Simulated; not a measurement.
The system is SnAu (Yuanjiangite).

```
Au Sn
1.0
     4.31400    0.00000    0.00000
    -2.15700    3.73603    0.00000
     0.00000    0.00000    5.51200
Au Sn
2 2
Direct
  0.00000 0.00000 0.50000
  0.00000 0.00000 0.00000
  0.66667 0.33333 0.75000
  0.33333 0.66667 0.25000
```

* Program: an electronic-structure code
* Task: relaxation of cell and atoms
* Functional: revPBE
* Potentials or basis: built-in PAW
* Cutoff: 420 eV (not typed: the program's choice for these potentials)
* k mesh: 7 × 7 × 5
* Occupations: fermi-dirac, width 0.05 eV
* Spin: no spin polarisation

At the start: volume 22.21 Å³/atom.

Problem. Where does the relaxation end?

Solution. It ends after 7 steps and the volume is 24.53 Å³/atom (+10.4 %); space group P6_3/mmc (No. 194, to 0.05 Å).

Step by step:
```tsv
step	energy change (eV)	largest force (eV/Å)	volume (Å³)
1	0.0000	0.0000	88.84
2	-0.1990	0.0000	100.71
3	-0.2143	0.0000	98.51
4	-0.2150	0.0000	98.18
5	-0.2181	0.0000	98.18
6	-0.2181	0.0000	98.10
7	-0.2181	0.0000	98.10
```

Final structure:
```cif
data_structure
_symmetry_space_group_name_H-M 'P 1'
_symmetry_Int_Tables_number 1
_cell_length_a 4.4574
_cell_length_b 4.4574
_cell_length_c 5.7014
_cell_angle_alpha 90.000
_cell_angle_beta 90.000
_cell_angle_gamma 120.000
_cell_volume 98.10
loop_
_atom_site_label
_atom_site_type_symbol
_atom_site_fract_x
_atom_site_fract_y
_atom_site_fract_z
_atom_site_occupancy
Au1 Au 0.00000 0.00000 0.50000 1
Au2 Au 0.00000 0.00000 0.00000 1
Sn1 Sn 0.66667 0.33333 0.75000 1
Sn2 Sn 0.33333 0.66667 0.25000 1
```

Caveat: the plane-wave basis is chosen anew once the cell has moved, so the energies of steps on either side of that aren't comparable; the volume moved by +10 % from the deposited cell, more than functionals usually miss; the PAW data sets come from PBE, with cores solved anew for the run's functional, which leaves a small shift of forces and pressure.

Timing: the revPBE cell relaxation behind this (4 atoms in its input) took 5.2 s on 2 threads of AMD EPYC 9R45 (Zen 5), with a peak memory of 0.5 GiB. The command was `dft run input.yaml --threads 2 --pin off --max-ram 5632MiB --backend cpu --events-out ev --progress --plain --runs-dir out`. The host was shared, so the time is rough. The program was a development build.
